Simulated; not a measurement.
## K2WO4: relaxation

The command:

```bash
dft run input.yaml --threads 2 --pin off --max-ram 2560MiB --backend cpu --events-out ev --progress --plain --runs-dir out
```

Input:

```yaml
crystal:
  lattice:
    - [0.0, 6.1201, 0.0]
    - [6.210323, -3.06005, 0.0]
    - [3.317525, 0.0, -6.814012]
  atoms:
    - { symbol: O, position: [0.336, 0.672, 0.623] }
    - { symbol: O, position: [0.664, 0.328, 0.377] }
    - { symbol: W, position: [0.1755, 0.351, 0.7725] }
    - { symbol: W, position: [0.8245, 0.649, 0.2275] }
    - { symbol: O, position: [0.084, 0.168, 0.649] }
    - { symbol: O, position: [0.916, 0.832, 0.351] }
    - { symbol: O, position: [0.38, 0.282, 0.926] }
    - { symbol: O, position: [0.098, 0.718, 0.074] }
    - { symbol: O, position: [0.62, 0.718, 0.074] }
    - { symbol: O, position: [0.902, 0.282, 0.926] }
    - { symbol: K, position: [0.846, 0.692, 0.741] }
    - { symbol: K, position: [0.154, 0.308, 0.259] }
    - { symbol: K, position: [0.51, 0.02, 0.765] }
    - { symbol: K, position: [0.49, 0.98, 0.235] }
  symmetry: { tolerance: 0.0003 }
kpoints:
  mp_grid: { grid: [4, 4, 4], shift: [0, 0, 0] }
magnetization:
  spin_polarized: false
scf:
  occupations: { method: fermi_dirac }
  lower_state_search: "off"
hamiltonian:
  pseudopotentials: { kind: paw }
  xc: pbe
basis:
  ecutwfc: 420
  fft_grid_basis: typed
relax:
  max_steps: 60
  cell: { p_target: 0.0 }
output:
  forces: true
  stress: true
  eigenvalues: true
  populations: true
  elf: true
  write_potential: true
  volumetric_format: npy
  dos:
    e_range: [-12, 8]
    de: 0.05
    projected: { site_lists: { K: [K], O: [O], W: [W] } }
  write_density: true
  bader: false
checkpoint:
  read: saved_state
```

Origin of the cell: a database entry, scaled a little.

The smearing width isn't typed, so it takes its default of 0.1 eV.

The saved state is a converged single point of the same cell.

Steps («new basis» is an SCF on plane waves selected anew at the same cell):

| step | ΔF (meV/atom) | max force component (eV/Å) | P (GPa) | volume (Å³) | SCF iterations | step was |
| --- | --- | --- | --- | --- | --- | --- |
| 1 | 0.0 | 1.712 | 1.42 | 258.99 | 7 | accepted |
| 2 | 1.8 | 1.317 | -0.79 | 277.17 | 9 | accepted |
| 3 | -10.6 | 0.314 | -0.11 | 269.91 | 8 | accepted |
| 4 | -11.2 | 0.058 | -0.01 | 268.74 | 7 | accepted |
| 5 | -11.3 | 0.011 | 0.01 | 268.76 | 7 | accepted |
| 6 | -11.3 | 0.003 | -0.01 | 268.75 | 7 | accepted |
| 7 | -13.2 | 0.003 | 0.17 | 268.75 | 7 | new basis |
| 8 | -13.0 | 0.005 | 0.02 | 270.31 | 7 | accepted |
| 9 | -13.3 | 0.005 | 0.03 | 270.31 | 7 | new basis |

The starting structure.

Space group C2/m (No. 12); the run's cell has a = 6.120 Å, b = 6.923 Å, c = 7.579 Å, α = 66.88°, β = 90.00°, γ = 116.23°. Shortest distances: O–W 1.76 Å, K–O 2.69 Å, O–O 2.89 Å, K–K 3.46 Å, K–W 3.58 Å.

After:

Space group C2/m (No. 12); the run's cell has a = 6.250 Å, b = 7.010 Å, c = 7.678 Å, α = 66.77°, β = 90.00°, γ = 116.48°. Shortest distances: O–W 1.79 Å, K–O 2.70 Å, O–O 2.90 Å, K–K 3.49 Å, K–W 3.57 Å.

```xyz
14
Lattice="0.0000 6.2502 0.0000 6.2747 -3.1251 -0.0146 3.3679 0.0000 -6.9003" Properties=species:S:1:pos:R:3 pbc="T T T"
O     6.2655    0.0000   -4.2567
O     3.3771    3.1251   -2.6582
W     4.8217    0.0000   -5.3258
W     4.8209    3.1251   -1.5891
O     3.2873    0.0000   -4.3914
O     6.3553    3.1251   -2.5235
O     4.9006    1.4663   -6.3570
O     4.7420   -1.6588   -0.5579
O     4.7420    1.6588   -0.5579
O     4.9006    4.7839   -6.3570
K     6.8442    3.1251   -5.1776
K     2.7984    0.0000   -1.7373
K     2.6951    3.1251   -5.2883
K     6.9475    0.0000   -1.6266
```

| Property | Result |
| --- | --- |
| Free energy lowered by | 13.3 meV/atom |
| Volume change | 4.37 % |
| Final pressure | 0.03 GPa |
| Relaxation steps listed | 9 |
| Formation energy (elements under the same functional, gases as molecules, uncorrected) | -2.223 eV/atom |

Caveats: no spin-orbit coupling, though heavy elements are present; the relaxation held the start's symmetry, so the end may be a saddle point.

Time: 77 s on 2 threads of Intel(R) Xeon(R) Platinum 8559C (Emerald Rapids), with other jobs on the host, peak memory 0.87 GiB, from a saved density.
